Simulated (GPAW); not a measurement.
Runs of GPAW 26.7.0 on PtSe2 (Sudovikovite). The structure is trigonal, space group P-3m1 (No. 164). Conventional cell: a = 3.724 Å, b = 3.724 Å, c = 5.062 Å, α = 90.00°, β = 90.00°, γ = 120.00°. Pt (site symmetry -3m) has 6 Se at 2.49 Å as nearest neighbours. Se (site symmetry 3m) is surrounded by 3 Pt at 2.49 Å. 

| task | level | potentials or basis | spin | cell | k mesh | cutoff (eV) | maxiter | optimizer | fmax | max steps | band path | mesh quality | gap on the mesh (eV) | pressure (GPa) | largest force (eV/Å) |
| --- | --- | --- | --- | --- | --- | --- | --- | --- | --- | --- | --- | --- | --- | --- | --- |
| relaxation of cell and atoms | MS2 | GPAW PAW data sets (gpaw-data 1.2.1), pw | off | relaxed | 6 × 6 × 4 | 600 | 150 | LBFGS | 0.02 eV/Å | 40 | - | not flagged | (a) | 0.1 | 0.01 |
| single point | B3LYP | GPAW PAW data sets (gpaw-data 1.2.1), pw | off | as given | 3 × 3 × 2 | 450 | 60 | - | - | - | - | coarse | 0.37 | - | - |
| band structure | PBEsol | PAW data sets generated in the run's folder for this functional, pw | SOC, no magnetisation | as given | 6 × 6 × 4 | 600 | 150 | - | - | - | GMKGALHA,LM,KH | not flagged | - | 2.2 | (b) |
| band structure | BEEF-vdW | GPAW PAW data sets (gpaw-data 1.2.1), pw | SOC, no magnetisation | as given | 6 × 6 × 4 | 600 | 150 | - | - | - | GMKGALHA,LM,KH | not flagged | - | - | 0.97 |
| band structure | SCAN | GPAW PAW data sets (gpaw-data 1.2.1), pw | SOC, no magnetisation | as given | 6 × 6 × 4 | 600 | 150 | - | - | - | GMKGALHA,LM,KH | not flagged | - | 1.7 | (c) |
| band structure | LDA | JTH PAW 2.0, LDA, pw | off | as given | 6 × 6 × 4 | 600 | 150 | - | - | - | GMKGALHA,LM,KH | not flagged | - | -0.2 | 0.24 |
| band structure | LDA | the program's PAW data sets (release 1.2.1) made for this functional, pw | SOC, no magnetisation | as given | 6 × 6 × 4 | 600 | 150 | - | - | - | GMKGALHA,LM,KH | not flagged | - | -0.7 | 0.19 |

Alike in all rows: smearing fermi-dirac 0.05 eV.

Problem. Fill in the values left out.

Solution. (a) 1.02; (b) 0.36; (c) 0.04.

Caveats: some runs use coarse meshes; the PAW data sets were made with another functional, which shifts forces and pressure a little (some runs); spin-orbit coupling was added after a scalar SCF, so levels and gaps hold it while energy, forces, pressure and moments don't (some runs); this program's spin-orbit splittings come out too wide for heavy elements (some runs); spin-orbit coupling is left out, which moves the levels of the heavy elements (some runs); the real-space grid changes only in steps as the cell moves (some runs); exact exchange converges slowly with the k mesh, and this mesh is small (some runs).

A k mesh can miss the band edges, and rows without SOC leave out spin-orbit coupling on Pt, Se.

The runs don't all hold the same shells in valence.

Runs at the PBE level aren't shown here.

Wall times with 3 atoms in the input: BEEF-vdW band structure, 61 s; PBEsol band structure, 84 s; LDA band structure (2 runs), 89 to 90 s each; SCAN band structure, 4 min; B3LYP single point, 23 min; MS2 cell relaxation, 34 min. They ran on one thread of Arm Neoverse V1 or Arm Neoverse V2. The times give a sense of scale, and aren't a controlled comparison. The hosts were shared with other jobs, which can slow a run.
